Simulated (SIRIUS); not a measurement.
TaRu in SIRIUS: the effect of potentials

The system is TaRu.

```xyz
2
Lattice="1.6541 -2.3416 0.0000 1.6541 2.3416 0.0000 0.0000 0.0000 4.1624" Properties=species:S:1:pos:R:3 pbc="T T T"
Ta    1.6541    0.0000    2.0812
Ru    0.0000    0.0000    0.0000
```

The cell comes from a database or a generator and needn't be the stable form of this composition.

Alike in all runs:

- Program: SIRIUS 7.10.0
- Task: single point
- Functional: PBE
- k mesh: 7 × 7 × 5
- Occupations: fermi-dirac, width 0.05 eV
- Spin: no spin polarisation

Q: One run gave: pressure -1.6 GPa. Which potentials did it use?
A. GBRV 1.5 PBE (ultrasoft)
B. PseudoDojo 0.4 PBE stringent (scalar relativistic)
C. SSSP 1.3.0 PBE efficiency
D. PseudoDojo 0.5 PBE standard (scalar relativistic)
E. in-house norm-conserving set, PBE (scalar relativistic)

A: A.

```csv
potentials,cutoff,pressure (GPa)
PseudoDojo 0.4.1 PBE standard (scalar relativistic),1152 eV,-0.3
SPMS 1.0 PBE (norm-conserving),1152 eV,-0.3
PseudoDojo 0.4 PBE stringent (scalar relativistic),1799 eV,-0.5
"in-house norm-conserving set, PBE (scalar relativistic)",1152 eV,-0.3
SSSP 1.3.0 PBE efficiency,828 eV,-0.7
PseudoDojo 0.5 PBE standard (scalar relativistic),1152 eV,-0.3
GBRV 1.5 PBE (ultrasoft),557 eV,-1.6
```

The runs don't all hold the same shells in valence.

Time and hardware: 7 timed runs behind this (PBE single point; inputs of 2 atoms) took 35 s to 3.5 min of wall time each (median 70 s), on one thread of Arm Neoverse V2. The hosts were shared with other jobs, which can slow a run.
